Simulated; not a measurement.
Crystal: TaP.

```
Ta P
1.0
    -1.66500    1.66500    5.69500
     1.66500   -1.66500    5.69500
     1.66500    1.66500   -5.69500
Ta P
2 2
Direct
  0.75000 0.25000 0.50000
  0.00000 0.00000 0.00000
  0.25000 0.75000 0.50000
  0.50000 0.50000 0.00000
```

Measurements of this composition are mostly on another form, of space group No. 109.

Program: an electronic-structure code. Alike in all runs: potentials or basis built-in PAW; no spin polarisation; cell as given; k mesh 11 × 11 × 11; cutoff (eV) 420.

Task: Order these runs on this cell by their pressure, lowest first.
A. level RPBE; smearing gaussian 0.1 eV
B. level PBEsol; smearing gaussian 0.1 eV
C. level BLYP; smearing fermi-dirac 0.1 eV
D. level PBEsol+D3(BJ); smearing fermi-dirac 0.1 eV

Result: D (6.6 GPa), B (12.5 GPa), A (21.5 GPa), C (27.6 GPa).

Caveats: the PAW data sets come from PBE, with cores solved anew for the run's functional, which leaves a small shift of forces and pressure; so large a pressure means that the cell lies far from this level's equilibrium, or that cutoff or potentials fall short (some runs); pairwise dispersion overbinds metals, which lowers pressure and volume (some runs).

Run times: 4 timed runs behind this (inputs of 4 atoms) needed 12 to 17 s of wall time each, on one thread of Intel Xeon at 2.3 GHz. Of these: RPBE single point, 12 s; BLYP single point, 12 s; PBEsol single point, 16 s. The times give a sense of scale, and aren't a controlled comparison. The hosts were shared, and the program was a development build.
